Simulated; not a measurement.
# AlSbO4: short molecular dynamics, part 2 of 2

This session takes AlSbO4 and sets out to run short molecular dynamics at set temperatures.

DFT PBE, scalar-relativistic, plane waves, PAW.

**4. The log goes on: dynamics (nvt_nose_hoover) at 2600 K, volume x 1.1**

The log, continued:

```text
md step    11: t =    22.00 fs  T =  1099.2 K  F+E_penalty+E_count = -27878.37893573 eV  E_kin = 2.415488 eV  conserved = -27875.99491552 eV  P_inst = -3.8697 GPa  (4 SCF iters)
md step    12: t =    24.00 fs  T =  1121.2 K  F+E_penalty+E_count = -27878.41959539 eV  E_kin = 2.463853 eV  conserved = -27875.99614053 eV  P_inst = -4.5860 GPa  (4 SCF iters)
md step    13: t =    26.00 fs  T =  1109.5 K  F+E_penalty+E_count = -27878.38317177 eV  E_kin = 2.437983 eV  conserved = -27875.99571494 eV  P_inst = -5.1313 GPa  (4 SCF iters)
md step    14: t =    28.00 fs  T =  1064.2 K  F+E_penalty+E_count = -27878.27101714 eV  E_kin = 2.338588 eV  conserved = -27875.99396643 eV  P_inst = -5.4745 GPa  (5 SCF iters)
md step    15: t =    30.00 fs  T =   995.7 K  F+E_penalty+E_count = -27878.10635586 eV  E_kin = 2.188077 eV  conserved = -27875.99137003 eV  P_inst = -5.6250 GPa  (4 SCF iters)
md step    16: t =    32.00 fs  T =   920.6 K  F+E_penalty+E_count = -27877.92663732 eV  E_kin = 2.022976 eV  conserved = -27875.98859371 eV  P_inst = -5.6210 GPa  (5 SCF iters)
md step    17: t =    34.00 fs  T =   857.2 K  F+E_penalty+E_count = -27877.77296510 eV  E_kin = 1.883549 eV  conserved = -27875.98639788 eV  P_inst = -5.5119 GPa  (5 SCF iters)
md step    18: t =    36.00 fs  T =   820.1 K  F+E_penalty+E_count = -27877.67816847 eV  E_kin = 1.802138 eV  conserved = -27875.98542676 eV  P_inst = -5.3406 GPa  (4 SCF iters)
md step    19: t =    38.00 fs  T =   816.1 K  F+E_penalty+E_count = -27877.65678092 eV  E_kin = 1.793362 eV  conserved = -27875.98597048 eV  P_inst = -5.1287 GPa  (4 SCF iters)
md step    20: t =    40.00 fs  T =   841.8 K  F+E_penalty+E_count = -27877.70057700 eV  E_kin = 1.849744 eV  conserved = -27875.98777757 eV  P_inst = -4.8707 GPa  (9 SCF iters)
md step    21: t =    42.00 fs  T =   885.3 K  F+E_penalty+E_count = -27877.78238998 eV  E_kin = 1.945378 eV  conserved = -27875.99003883 eV  P_inst = -4.5443 GPa  (5 SCF iters)
md step    22: t =    44.00 fs  T =   931.9 K  F+E_penalty+E_count = -27877.86833464 eV  E_kin = 2.047746 eV  conserved = -27875.99165130 eV  P_inst = -4.1305 GPa  (5 SCF iters)
md step    23: t =    46.00 fs  T =   971.0 K  F+E_penalty+E_count = -27877.93438999 eV  E_kin = 2.133739 eV  conserved = -27875.99172952 eV  P_inst = -3.6383 GPa  (4 SCF iters)
md step    24: t =    48.00 fs  T =  1002.2 K  F+E_penalty+E_count = -27877.97943296 eV  E_kin = 2.202224 eV  conserved = -27875.99017399 eV  P_inst = -3.1185 GPa  (5 SCF iters)
md step    25: t =    50.00 fs  T =  1035.5 K  F+E_penalty+E_count = -27878.02651218 eV  E_kin = 2.275344 eV  conserved = -27875.98786491 eV  P_inst = -2.6583 GPa  (4 SCF iters)
md step    26: t =    52.00 fs  T =  1085.9 K  F+E_penalty+E_count = -27878.10984440 eV  E_kin = 2.386224 eV  conserved = -27875.98615206 eV  P_inst = -2.3538 GPa  (4 SCF iters)
md step    27: t =    54.00 fs  T =  1165.0 K  F+E_penalty+E_count = -27878.25487613 eV  E_kin = 2.559998 eV  conserved = -27875.98594670 eV  P_inst = -2.2730 GPa  (4 SCF iters)
md step    28: t =    56.00 fs  T =  1274.4 K  F+E_penalty+E_count = -27878.46451409 eV  E_kin = 2.800418 eV  conserved = -27875.98720174 eV  P_inst = -2.4334 GPa  (4 SCF iters)
md step    29: t =    58.00 fs  T =  1405.9 K  F+E_penalty+E_count = -27878.71910384 eV  E_kin = 3.089279 eV  conserved = -27875.98919729 eV  P_inst = -2.8016 GPa  (5 SCF iters)
md step    30: t =    60.00 fs  T =  1545.2 K  F+E_penalty+E_count = -27878.98643098 eV  E_kin = 3.395513 eV  conserved = -27875.99119625 eV  P_inst = -3.3104 GPa  (8 SCF iters)
md step    31: t =    62.00 fs  T =  1677.2 K  F+E_penalty+E_count = -27879.23265060 eV  E_kin = 3.685599 eV  conserved = -27875.99282932 eV  P_inst = -3.8806 GPa  (3 SCF iters)
md step    32: t =    64.00 fs  T =  1788.3 K  F+E_penalty+E_count = -27879.42839386 eV  E_kin = 3.929672 eV  conserved = -27875.99408374 eV  P_inst = -4.4351 GPa  (4 SCF iters)
md step    33: t =    66.00 fs  T =  1867.2 K  F+E_penalty+E_count = -27879.55005126 eV  E_kin = 4.103071 eV  conserved = -27875.99509141 eV  P_inst = -4.9040 GPa  (4 SCF iters)
md step    34: t =    68.00 fs  T =  1904.8 K  F+E_penalty+E_count = -27879.57882456 eV  E_kin = 4.185640 eV  conserved = -27875.99598242 eV  P_inst = -5.2269 GPa  (4 SCF iters)
md step    35: t =    70.00 fs  T =  1893.5 K  F+E_penalty+E_count = -27879.49969484 eV  E_kin = 4.160875 eV  conserved = -27875.99678497 eV  P_inst = -5.3534 GPa  (4 SCF iters)
md step    36: t =    72.00 fs  T =  1828.3 K  F+E_penalty+E_count = -27879.30248151 eV  E_kin = 4.017434 eV  conserved = -27875.99707176 eV  P_inst = -5.2494 GPa  (5 SCF iters)
md step    37: t =    74.00 fs  T =  1710.0 K  F+E_penalty+E_count = -27878.98975401 eV  E_kin = 3.757612 eV  conserved = -27875.99553406 eV  P_inst = -4.9155 GPa  (5 SCF iters)
md step    38: t =    76.00 fs  T =  1554.6 K  F+E_penalty+E_count = -27878.59588159 eV  E_kin = 3.416029 eV  conserved = -27875.99064603 eV  P_inst = -4.4146 GPa  (4 SCF iters)
md step    39: t =    78.00 fs  T =  1399.2 K  F+E_penalty+E_count = -27878.20457371 eV  E_kin = 3.074708 eV  conserved = -27875.98361149 eV  P_inst = -3.8834 GPa  (4 SCF iters)
md step    40: t =    80.00 fs  T =  1291.3 K  F+E_penalty+E_count = -27877.92456545 eV  E_kin = 2.837420 eV  conserved = -27875.98012128 eV  P_inst = -3.4862 GPa  (6 SCF iters)
md step    41: t =    82.00 fs  T =  1253.4 K  F+E_penalty+E_count = -27877.80821591 eV  E_kin = 2.754300 eV  conserved = -27875.98410164 eV  P_inst = -3.3064 GPa  (4 SCF iters)
md step    42: t =    84.00 fs  T =  1262.9 K  F+E_penalty+E_count = -27877.79919357 eV  E_kin = 2.775050 eV  conserved = -27875.99118196 eV  P_inst = -3.2783 GPa  (4 SCF iters)
md step    43: t =    86.00 fs  T =  1274.1 K  F+E_penalty+E_count = -27877.79037748 eV  E_kin = 2.799806 eV  conserved = -27875.99473968 eV  P_inst = -3.2537 GPa  (4 SCF iters)
md step    44: t =    88.00 fs  T =  1258.4 K  F+E_penalty+E_count = -27877.71739391 eV  E_kin = 2.765285 eV  conserved = -27875.99322891 eV  P_inst = -3.1221 GPa  (4 SCF iters)
md step    45: t =    90.00 fs  T =  1218.0 K  F+E_penalty+E_count = -27877.58836897 eV  E_kin = 2.676534 eV  conserved = -27875.98891748 eV  P_inst = -2.8707 GPa  (4 SCF iters)
md step    46: t =    92.00 fs  T =  1175.9 K  F+E_penalty+E_count = -27877.45671296 eV  E_kin = 2.583899 eV  conserved = -27875.98445476 eV  P_inst = -2.5683 GPa  (4 SCF iters)
md step    47: t =    94.00 fs  T =  1158.7 K  F+E_penalty+E_count = -27877.38261010 eV  E_kin = 2.546104 eV  conserved = -27875.98161328 eV  P_inst = -2.3127 GPa  (5 SCF iters)
md step    48: t =    96.00 fs  T =  1184.2 K  F+E_penalty+E_count = -27877.40494521 eV  E_kin = 2.602146 eV  conserved = -27875.98120743 eV  P_inst = -2.1799 GPa  (6 SCF iters)
md step    49: t =    98.00 fs  T =  1254.7 K  F+E_penalty+E_count = -27877.52756130 eV  E_kin = 2.757200 eV  conserved = -27875.98306278 eV  P_inst = -2.1927 GPa  (5 SCF iters)
md step    50: t =   100.00 fs  T =  1357.7 K  F+E_penalty+E_count = -27877.72067430 eV  E_kin = 2.983440 eV  conserved = -27875.98616145 eV  P_inst = -2.3160 GPa  (8 SCF iters)
md step    51: t =   102.00 fs  T =  1471.4 K  F+E_penalty+E_count = -27877.93506970 eV  E_kin = 3.233293 eV  conserved = -27875.98925042 eV  P_inst = -2.4765 GPa  (5 SCF iters)
md step    52: t =   104.00 fs  T =  1573.3 K  F+E_penalty+E_count = -27878.12062482 eV  E_kin = 3.457236 eV  conserved = -27875.99147294 eV  P_inst = -2.5925 GPa  (4 SCF iters)
md step    53: t =   106.00 fs  T =  1646.3 K  F+E_penalty+E_count = -27878.24005068 eV  E_kin = 3.617528 eV  conserved = -27875.99250902 eV  P_inst = -2.5999 GPa  (5 SCF iters)
md step    54: t =   108.00 fs  T =  1681.4 K  F+E_penalty+E_count = -27878.27486164 eV  E_kin = 3.694641 eV  conserved = -27875.99236578 eV  P_inst = -2.4664 GPa  (5 SCF iters)
md step    55: t =   110.00 fs  T =  1678.5 K  F+E_penalty+E_count = -27878.22609747 eV  E_kin = 3.688467 eV  conserved = -27875.99116299 eV  P_inst = -2.1986 GPa  (5 SCF iters)
md step    56: t =   112.00 fs  T =  1645.9 K  F+E_penalty+E_count = -27878.11254542 eV  E_kin = 3.616761 eV  conserved = -27875.98913074 eV  P_inst = -1.8399 GPa  (5 SCF iters)
md step    57: t =   114.00 fs  T =  1597.7 K  F+E_penalty+E_count = -27877.96649088 eV  E_kin = 3.510916 eV  conserved = -27875.98672842 eV  P_inst = -1.4610 GPa  (5 SCF iters)
md step    58: t =   116.00 fs  T =  1551.1 K  F+E_penalty+E_count = -27877.82607386 eV  E_kin = 3.408463 eV  conserved = -27875.98454762 eV  P_inst = -1.1433 GPa  (5 SCF iters)
iter 1 solved again at ethr=2.99e-5 eV; its pass at ethr=3.10e-3 eV (dr2=3.76e-2 eV) is discarded
SCF iter   1: F=—  HF=-27877.735529 eV  |F-HF|=—  |Δ(HF+E_count)|=         —  Δρ=6.30e-3  dr2=4.04e-2  ethr=2.99e-5  ⟨swp⟩=2.0  Hψ=1502  notcnv=0
preconditioner: auto → Resta (q_TF=auto, 2.523 Å⁻¹)  ε∞=3.9  [insulator: Δε(μ)=1.703 eV  Ē_g=15.072 eV  σ=0.224 eV  W_gap=0.95  n_scr=54 (ndim 8)  ℏωp=25.6 eV  f_vac=0.011  D(μ)=0.32/eV (n_scr^D=0)  ε∞_Penn≈3.9]
SCF iter   2: F=—  HF=-27877.727910 eV  |F-HF|=—  |Δ(HF+E_count)|=   7.62e-3  Δρ=3.20e-3  dr2=1.06e-2  ethr=2.99e-5  ⟨swp⟩=2.5  Hψ=590  notcnv=0
SCF iter   3: F=—  HF=-27877.726658 eV  |F-HF|=—  |Δ(HF+E_count)|=   1.25e-3  Δρ=1.57e-3  dr2=4.23e-3  ethr=8.42e-6  ⟨swp⟩=2.0  Hψ=488  notcnv=0
SCF iter   4: F=—  HF=-27877.725839 eV  |F-HF|=—  |Δ(HF+E_count)|=   8.19e-4  Δρ=3.22e-4  dr2=1.94e-4  ethr=3.36e-6  ⟨swp⟩=2.0  Hψ=479  notcnv=0
SCF iter   5: F=—  HF=-27877.725850 eV  |F-HF|=—  |Δ(HF+E_count)|=   1.06e-5  Δρ=2.28e-4  dr2=9.38e-5  ethr=1.54e-7  ⟨swp⟩=2.0  Hψ=496  notcnv=0
SCF iter   6: F=—  HF=-27877.725954 eV  |F-HF|=—  |Δ(HF+E_count)|=   1.04e-4  Δρ=5.68e-5  dr2=4.58e-6  ethr=7.45e-8  ⟨swp⟩=2.0  Hψ=412  notcnv=0
SCF iter   7: F=—  HF=-27877.725956 eV  |F-HF|=—  |Δ(HF+E_count)|=   2.29e-6  Δρ=3.10e-5  dr2=1.68e-6  ethr=3.64e-9  ⟨swp⟩=2.0  Hψ=487  notcnv=0
SCF iter   8: F=—  HF=-27877.725956 eV  |F-HF|=—  |Δ(HF+E_count)|=   1.36e-8  Δρ=9.47e-6  dr2=1.49e-7  ethr=1.34e-9  ⟨swp⟩=2.0  Hψ=484  notcnv=0
SCF iter   9: F=-27877.725956 eV  HF=-27877.725956 eV  |F-HF|=1.60e-10  |Δ(HF+E_count)|=   6.02e-8  Δρ=3.73e-6  dr2=2.23e-8  ethr=7.94e-11  ⟨swp⟩=4.0  Hψ=1028  notcnv=0
SCF 60 converged in 9 iterations: F = -27877.725956 eV  dr2 = 2.23e-8
md step    59: t =   118.00 fs  T =  1521.8 K  F+E_penalty+E_count = -27877.72595630 eV  E_kin = 3.343974 eV  conserved = -27875.98303036 eV  P_inst = -0.9609 GPa  (9 SCF iters)
SCF converged after 9 iterations
Free energy (F): -27877.725956 eV
Harris-Foulkes:  -27877.725956 eV  (|F-HF|=1.60e-10)
Internal energy: -27877.639192 eV  (E = F + TS)
E sigma→0 (E₀):  -27877.682574 eV
Entropy (-TS):   -0.086765 eV (-4.820 meV/atom)
Fermi energy:    9.225723 eV
--- Per-component energies (eV) ---
  E_band       = -528.245559
  E_kinetic    = 2810.074813
  E_local      = -9271.214166  (includes V_loc(G=0)·N_el)
  E_nonlocal   = 1713.441717
  E_hartree    = 3846.173323
  E_xc         = -1419.907211
  E_vxc        = -1506.994581  (∫ρ·V_xc dr)
  E_paw        = -17050.870975  (= ΣΔE_a)
  E_vpaw       = -1965.926858  (= ΣTr[D̂ρ^β])
  E_aug_tail   = 0.029373  (compensation charges beyond the density's cutoff)
  E_ewald      = -8505.366067
  E_smearing   = -0.086765  (= −TS)
  E_closure    = 0.000000  (closes the sum)
  Σ components = -27877.725956   (vs F -27877.725956, Δ=0.00e0)
--- Forces (eV/Å), atoms counted from 1 ---
  atom   1  Al    -2.23067182    -1.29903065    -3.92001101
  atom   2  Al     0.62154371     0.30032480    -0.07118004
  atom   3  Al     1.50199154    -0.28559352     1.82043412
  atom   4  Sb     2.53980791     1.87172303     1.89105161
  atom   5  Sb    -0.25302990    -0.94316984     0.35127636
  atom   6  Sb    -1.36158550    -3.42316933     1.56801589
  atom   7  O     -0.89909200     0.03432674     1.01491461
  atom   8  O      2.09200375    -0.24361163     1.01380891
  atom   9  O     -3.83013484    -0.45882867     0.05548704
  atom  10  O      0.87730765     1.98079382    -3.21061739
  atom  11  O     -1.19661275    -0.20284283     1.22125484
  atom  12  O      0.37536411     0.90803270    -1.68235745
  atom  13  O      1.73170112     3.67051677     0.56601444
  atom  14  O     -0.86819146    -0.13275289     0.67032888
  atom  15  O     -0.21833833    -0.22816057    -0.25048347
  atom  16  O      0.33787992    -0.34326986    -1.31415357
  atom  17  O      2.28806957    -0.88123810     1.23343772
  atom  18  O     -1.50804205    -0.32405821    -0.95724742
  max |Σ_I F_I| component: 2.94e-5 eV/Å
--- Stress (GPa, compression-positive) ---
       -2.094339      -0.303751      -0.559087
       -0.303749      -4.811558      -3.533949
       -0.559083      -3.533951      -1.611633
  P = ⅓ Tr σ = -2.8392 GPa (-28.392 kbar)
--- MD trajectory: 59 steps, t = 0.0 → 118.0 fs ---
  final state: T = 1521.8 K   F+E_penalty+E_count = -27877.72595630 eV   E_kin = 3.343974 eV
  conserved energy: peak-to-peak 2.990e-2 eV (1.661e-3 eV/atom) over 118.0 fs
```

It took 90 s on 4 threads of Intel Xeon Platinum 8375C at 2.90GHz (Ice Lake), shared host; peak memory 0.69 GiB.

**5. The trajectory in numbers**

One row in 3; energies are changes from the first frame, and the pressure holds the kinetic part:

```csv
time (fs),T (K),potential (meV/atom),conserved (meV/atom),pressure (GPa)
0.0,2600,0.0,0.00,-7.2
6.0,2121,59.1,0.50,-4.6
12.0,1245,167.3,1.62,-1.7
18.0,1014,195.8,1.19,-2.3
24.0,1121,183.5,0.69,-4.6
30.0,996,200.9,0.96,-5.6
36.0,820,224.7,1.29,-5.3
42.0,885,218.9,1.03,-4.5
48.0,1002,207.9,1.02,-3.1
54.0,1165,192.6,1.26,-2.3
60.0,1545,152.0,0.97,-3.3
66.0,1867,120.7,0.75,-4.9
72.0,1828,134.4,0.64,-5.2
78.0,1399,195.4,1.39,-3.9
84.0,1263,217.9,0.97,-3.3
90.0,1218,229.6,1.09,-2.9
96.0,1184,239.8,1.52,-2.2
102.0,1471,210.4,1.07,-2.5
108.0,1681,191.5,0.90,-2.5
114.0,1598,208.6,1.22,-1.5
```

Positions and forces at chosen times:

```xyz
18
Lattice="-3.244 -3.324 3.112 -3.244 3.324 3.112 -6.489 0.000 -3.112" Properties=species:S:1:pos:R:3:forces:R:3 pbc="T T T" time_fs=78.0 T_K=1399
Al   -3.294    0.080    1.391   -2.703   -0.049    5.000
Al   -9.630    0.050    1.566   -0.862   -0.856   -0.499
Al   -9.741   -0.241    4.773   -0.263    1.516   -0.666
Sb   -6.516   -0.345    0.044   -1.459    1.426   -0.420
Sb   -6.454    0.112    3.093    0.164   -1.253    0.389
Sb    0.043    0.157    0.013   -0.754   -0.106   -0.705
O    -2.239    0.300    0.187    5.048   -0.934   -5.537
O    -8.458    0.195   -0.077    0.315   -1.344    0.916
O    -8.682    0.103    3.312    2.131    0.479   -1.703
O    -3.212   -1.815    1.352   -0.041   -1.048    1.953
O    -9.740   -1.974    1.566    0.349    0.136    0.071
O    -6.334    1.211    1.355   -0.583    0.681    1.981
O    -3.327    2.099    1.498   -0.276    1.199    1.137
O    -9.683    1.962    1.482   -0.138    0.247   -0.691
O    -6.761   -1.393    1.782    0.477    0.867   -1.441
O    -4.564   -0.183   -0.077    0.291   -0.194    0.158
O    -4.368    0.081    3.059   -1.209   -0.300   -0.303
O   -10.963    0.182    3.026   -0.488   -0.467    0.360
18
Lattice="-3.244 -3.324 3.112 -3.244 3.324 3.112 -6.489 0.000 -3.112" Properties=species:S:1:pos:R:3:forces:R:3 pbc="T T T" time_fs=118.0 T_K=1522
Al   -3.326    0.130    1.918   -2.231   -1.299   -3.920
Al   -9.629   -0.049    1.685    0.622    0.300   -0.071
Al   -9.802   -0.036    4.720    1.502   -0.286    1.820
Sb   -6.598   -0.222   -0.068    2.540    1.872    1.891
Sb   -6.494    0.038    3.098   -0.253   -0.943    0.351
Sb    0.114    0.146   -0.063   -1.362   -3.423    1.568
O    -1.873   -0.066   -0.145   -0.899    0.034    1.015
O    -8.629   -0.015    0.037    2.092   -0.244    1.014
O    -8.343    0.102    3.129   -3.830   -0.459    0.055
O    -3.385   -1.919    1.739    0.877    1.981   -3.211
O    -9.516   -1.969    1.507   -1.197   -0.203    1.221
O    -6.658    1.279    1.595    0.375    0.908   -1.682
O    -3.391    1.814    1.430    1.732    3.671    0.566
O    -9.489    2.009    1.413   -0.868   -0.133    0.670
O    -6.533   -1.371    1.604   -0.218   -0.228   -0.250
O    -4.579   -0.030    0.201    0.338   -0.343   -1.314
O    -4.633    0.253    3.207    2.288   -0.881    1.233
O   -10.756    0.127    3.138   -1.508   -0.324   -0.957
```

Pair distribution functions g(r) over the second half, up to half the cell's height:

```csv
r (Å),Al-O,O-Sb,O-O
1.55,0.0,0.0,0.0
1.65,0.3,0.0,0.0
1.75,1.4,0.0,0.0
1.85,4.3,1.1,0.0
1.95,5.1,7.2,0.0
2.05,4.4,7.1,0.0
2.15,3.6,1.7,0.0
2.25,0.8,1.6,0.1
2.35,0.1,0.3,0.2
2.45,0.1,0.2,0.6
2.55,0.1,0.0,1.1
```

**6. Summary of results**

This closing draws on all 2 parts.

| quantity | value |
| --- | --- |
| mean temperature, second half (2600 K run) | 1508 K, spread 232 K |
| mean pressure, second half (2600 K run) | -3.1 GPa |
| mean potential energy above the perfect cell (2600 K run) | 202 meV/atom |
| mean square move, first to last frame (2600 K run) | Al 0.05, O 0.05, Sb 0.04 Å² |
| largest change of the conserved energy (2600 K run) | 1.66 meV/atom |

**Reading.** Over the second half of the 2600 K run the temperature averages 1508 K, with a standard deviation of 232 K. The conserved energy moves by 1.66 meV/atom, 0.5 % of the kinetic energy at the starting temperature, which is small. Among the stored frames no atom gets farther than 0.5 Å from its first place (drift of the whole removed), against a shortest distance of 1.98 Å, so within this short run the atoms stay near their sites. Runs this short are not equilibrated, so the means are rough. Spin-orbit coupling is left out, which matters for the bands of Sb.
